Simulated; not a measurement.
Method: DFT PBE, scalar-relativistic, plane waves, PAW. All cells share a 420 eV cutoff and Γ-centred k meshes spaced at most about 0.3 Å⁻¹ (about 0.25 or finer for metals, 2π included). No spin polarisation.

All energies are static (0 K, no zero-point motion).

Two relaxed structures of Na₂Tl:

A.

```cif
data_structure
_symmetry_space_group_name_H-M 'P4/mmm'
_symmetry_Int_Tables_number 123
_cell_length_a 5.7547
_cell_length_b 5.7547
_cell_length_c 3.3173
_cell_angle_alpha 90.000
_cell_angle_beta 90.000
_cell_angle_gamma 90.000
_cell_volume 109.86
loop_
_atom_site_label
_atom_site_type_symbol
_atom_site_symmetry_multiplicity
_atom_site_Wyckoff_symbol
_atom_site_fract_x
_atom_site_fract_y
_atom_site_fract_z
_atom_site_occupancy
Na1 Na 2 e 0.00000 0.50000 0.50000 1
Tl1 Tl 1 a 0.00000 0.00000 0.00000 1
```

B.

```cif
data_structure
_symmetry_space_group_name_H-M 'C222_1'
_symmetry_Int_Tables_number 20
_cell_length_a 8.9716
_cell_length_b 14.2588
_cell_length_c 11.7633
_cell_angle_alpha 90.000
_cell_angle_beta 90.000
_cell_angle_gamma 90.000
_cell_volume 1504.81
loop_
_atom_site_label
_atom_site_type_symbol
_atom_site_symmetry_multiplicity
_atom_site_Wyckoff_symbol
_atom_site_fract_x
_atom_site_fract_y
_atom_site_fract_z
_atom_site_occupancy
Na1 Na 4 b 0.50000 0.42874 0.25000 1
Na2 Na 4 a 0.60015 0.00000 0.50000 1
Na3 Na 8 c 0.69781 0.20642 0.67098 1
Na4 Na 8 c 0.28567 0.87749 0.45761 1
Na5 Na 8 c 0.41731 0.63250 0.41642 1
Tl1 Tl 8 c 0.55253 0.21692 0.38482 1
Tl2 Tl 8 c 0.67889 0.95165 0.77739 1
```

Question: Which is lower in energy, and by how much?

Answer: B is lower, by 79 meV/atom. A has space group P4/mmm (No. 123), 36.6 Å³/atom and no gap on its mesh; B has space group C222_1 (No. 20), 31.4 Å³/atom and no gap. Counting all near atoms (those within 1.25 times the shortest distance at each site; a plus sign parts nearer from farther groups; a slash parts the counts of unlike sites), A has Na 6+4, Tl 10 and B has Na 11/10+2/12/14, Tl 11/12. The denser one is the lower, and pressure would at first widen the difference. In A, Na has 2 Na at 3.32 Å, 4 Tl at 3.32 Å and 4 Na at 4.07 Å; Tl is surrounded by 2 Tl at 3.32 Å and 8 Na at 3.32 Å. In B, Na on a site of symmetry 2 is surrounded by 4 Tl at 3.36–3.44 Å, 6 Na at 3.45–3.61 Å and 2 Na at 4.09 Å; Na on a second site of symmetry 2 is surrounded by 6 Na at 3.36–3.67 Å, 4 Tl at 3.40–3.41 Å and 2 Tl at 3.69 Å; Tl on its first site is surrounded by 9 Na at 3.22–3.61 Å and 3 Tl at 3.27–3.42 Å; 4 more sites not described. Origin: A, invented; B, reached from a Materials Project cell.

These runs have no spin–orbit coupling, which can matter for Tl. Cells relaxed within their symmetry can be saddle points.
